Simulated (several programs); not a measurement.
## What each method gives for SrSn2As2 (R-3m)

SrSn2As2 (started from an entry of an open crystallographic database), relaxed with r2SCAN in the unnamed code, was computed with several methods. The symmetry is R-3m (No. 166, trigonal); a = 4.243 Å, c = 26.924 Å in the conventional setting, 27.98 Å³ an atom. Around Sr lie 6 As at 3.15 Å; around Sn lie 3 As at 2.80 Å; around As lie 3 Sn at 2.80 Å and 3 Sr at 3.15 Å. No spin polarisation and no zero-point or thermal motion.

```yaml
crystal:
  lattice:
    - [2.12127, 1.22471, 8.97452]
    - [-2.12127, 1.22471, 8.97452]
    - [0.00000, -2.44943, 8.97452]
  atoms:
    - { symbol: Sr, position: [0.79194, 0.79194, 0.79194] }
    - { symbol: Sn, position: [0.00133, 0.00133, 0.00133] }
    - { symbol: Sn, position: [0.58255, 0.58255, 0.58255] }
    - { symbol: As, position: [0.38506, 0.38506, 0.38506] }
    - { symbol: As, position: [0.19882, 0.19882, 0.19882] }
```

Gaps and times are for a single point on this cell; volume and bulk modulus come from each method's own relaxation or energy curve at fixed shape, which is too stiff where a cell has free coordinates or axes. Times are rough, from shared hosts (AMD EPYC 7R13 Processor; Arm Neoverse V1; NVIDIA H100 80GB HBM3), and each method has its own mesh and cell size. A double dagger marks a value from a curve with shape and coordinates held. A star marks a curve whose lowest point is an end point. Gaps from k meshes are read at a limited set of points (mesh, symmetry points, PBE's band edges), so each method's own least gap may be somewhat smaller. Minimal bases can be far off for gaps. Times of the plane-wave rungs are withheld (a dash), since they come from other jobs, hosts and meshes; the meshes of hybrids and Hartree-Fock don't converge their gaps to the digits shown. Curves at held shape can't give the bulk modulus of a layered or molecular crystal, so none is listed. d marks a direct gap, i an indirect one (no mark: not told apart), a dash a value that wasn't computed or didn't pass its checks.

| method | kind | gap (eV) | own volume (Å³/atom) | bulk modulus (GPa) | atoms computed | processor time |
| --- | --- | --- | --- | --- | --- | --- |
| PBEsol | semilocal | – | 27.06 | – | 5 | – |
| light PBE (260 eV, its own mesh) | light plane-wave | 0.02 d | – | – | 5 | 4 s |
| PBE+SOC | semilocal | 0.05 i | – | – | 5 | – |
| LDA | semilocal | 0.03 i | 26.24 | – | 5 | – |
| PBE | semilocal | 0 | 28.70 | – | 5 | – |
| HSE06 | hybrid | 0.02 | – | – | 5 | – |
| PBE/SZV (CP2K) | small basis | 0.04 i | 30.75*‡ | – | 5 | – |
| r2SCAN | semilocal | 0.01 | 27.98 | – | 5 | – |
| PBE/DZVP (CP2K) | small basis | 0.01 | 29.02‡ | – | 5 | – |

Volumes against r2SCAN's: PBEsol -3.3 %, LDA -6.2 %, PBE +2.6 %.

Runs without a result: GLLB-SC (GPAW) (single point, out of time).

With PBE and r2SCAN the bands overlap or touch, or nearly. Semilocal functionals can close a real gap, so this doesn't show a metal; small gaps of other methods may in turn close between the points read or with spin-orbit coupling, and the solid may be a semimetal.

Only the rows marked +SOC include spin-orbit coupling.
